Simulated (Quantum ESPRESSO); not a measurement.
**Si: equation of state with LDA**

The system is Si.

```xyz
2
Lattice="0.0000 2.7136 2.7136 2.7136 0.0000 2.7136 2.7136 2.7136 0.0000" Properties=species:S:1:pos:R:3 pbc="T T T"
Si    4.0703    4.0703    4.0703
Si    2.7136    2.7136    2.7136
```

| Quantity | Value |
| --- | --- |
| Program | Quantum ESPRESSO 7.5 |
| Task | equation of state |
| Functional | LDA |
| Potentials or basis | GBRV 1.5 LDA |
| Cutoff | 612 eV |
| Density cutoff | 4898 eV |
| k mesh | 10 × 10 × 10 |
| Occupations | fixed |
| Spin | no spin polarisation |

```
Equilibrium volume                      : 19.69 Å³/atom
Bulk modulus                            : 97 GPa
Pressure derivative of the bulk modulus : 4.3
```

Energy against volume, from the lowest point:
```
volume (Å³/atom)  energy (meV/atom)
          18.782              13.45
          19.182               3.93
          19.581               0.00
          19.981               1.12
          20.381               6.76
          20.780              16.44
          21.180              29.79
```

All runs of the series together: 59 s on 1 thread of Arm Neoverse V2, on a shared host.

LDA usually gives volumes a few per cent too small. Zero-point motion and thermal expansion aren't in these numbers.
